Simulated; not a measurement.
SbAs

Level of theory: DFT, PBE, scalar-relativistic, no spin polarisation; plane waves to 420 eV with PAW datasets, 10×10×10 k-mesh, Gaussian smearing of 0.05 eV. The datasets are the program's generated set soft_2.

```
Sb As
1.0
     2.06012    1.18941    3.40985
    -2.06012    1.18941    3.40985
     0.00000   -2.37882    3.40985
Sb As
1 1
Direct
  0.50000 0.50000 0.50000
  0.00000 0.00000 0.00000
```

The chain of runs began from a cell as deposited in COD, expanded in volume. The relaxation kept the space group but changed the cell's proportions, one axis by 5 % at equal volume, so the results may not describe the measured structure. At a tolerance of 0.15 Å the relaxed cell reads as Fm-3m. The database's entry of this formula in the relaxed cell's space group, R-3m, has axes of 4.026 × 4.026 × 10.837 Å and 25.35 Å³/atom (1991), the relaxed one 4.120 × 4.120 × 10.230 Å and 25.07.

The run above is the reference. The same cell was run again with other input settings; several of them aren't fit for production, so the rows show the settings' effect and aren't properties of the material.

| keys changed | outcome | ΔE (meV/atom) | P (GPa) | gap on the mesh (eV) | cell moment (μB) | largest force component (eV/Å) | SCF iterations | rough core-seconds | new warnings |
| --- | --- | --- | --- | --- | --- | --- | --- | --- | --- |
| none (reference) | converged | 0.0 | 0.0 | metal | – | 0.000 | – | – | – |
| basis.ecutwfc: 420 → "500 eV"; scf.occupations.width: 0.05 → 0.2 | converged | -1.6 | -0.1 | metal | – | 0.000 | 6 | 5 | – |
| scf.occupations.width: 0.05 → null; scf.occupations.method: "gaussian" → "tetrahedron_uncorrected" | converged | 2.9 | 0.0 | metal | – | 0.000 | 6 | 5 | band table not solved further |
| basis.ecutrho_ratio: 4 → 8; scf.occupations.width: 0.05 → null; scf.occupations.method: "gaussian" → "tetrahedron_uncorrected" | converged | 2.9 | 0.0 | metal | – | 0.000 | 6 | 5 | band table not solved further |
| scf.eigensolver.kind: "davidson"; basis.precision: "f64"; scf.initial_density.chi_scale: 0.3; scf.algorithm: "direct_min" | converged | 0.0 | 0.0 | metal | – | 0.000 | 6 | 16 | – |
| scf.algorithm: "density_mixing" | converged | 0.0 | 0.0 | metal | – | 0.000 | 6 | 4 | – |

These changes also left energy (to 0.1 meV/atom), pressure, gap, moment and forces as in the reference: scf.occupations.method: "gaussian" → "methfessel_paxton"; scf.occupations.width: 0.05 → 0.025 | crystal.symmetry: {"detect": false}.

ΔE is the energy with the smearing extrapolated to zero. It is left out where the change alters the Hamiltonian or the spin treatment. The varied runs start from atomic densities (corrected by the program's trained start where that serves), with the default search for lower states unless a row changes it.

(1) What happens with these changes: scf.initial_density.chi_scale: 0.3; basis.ecutwfc: 420 → "700 eV"?

Answer:

(1) outcome converged, ΔE (meV/atom) -1.1, P (GPa) 0.0, gap on the mesh (eV) metal, largest force component (eV/Å) 0.000, SCF iterations 8, rough core-seconds 10.

Changing scf.algorithm only steers the path to self-consistency, so the energy stays within 0.5 meV/atom.

1 further run (cut off, refused for memory, with changed atoms or starts, or in doubt) is left out.

Of the reference: Spin–orbit coupling, which matters for such heavy elements, is left out.

Hardware used for the timed runs behind this: 2 threads of Arm Neoverse V2. The hosts were shared with other jobs. The program was a development build.
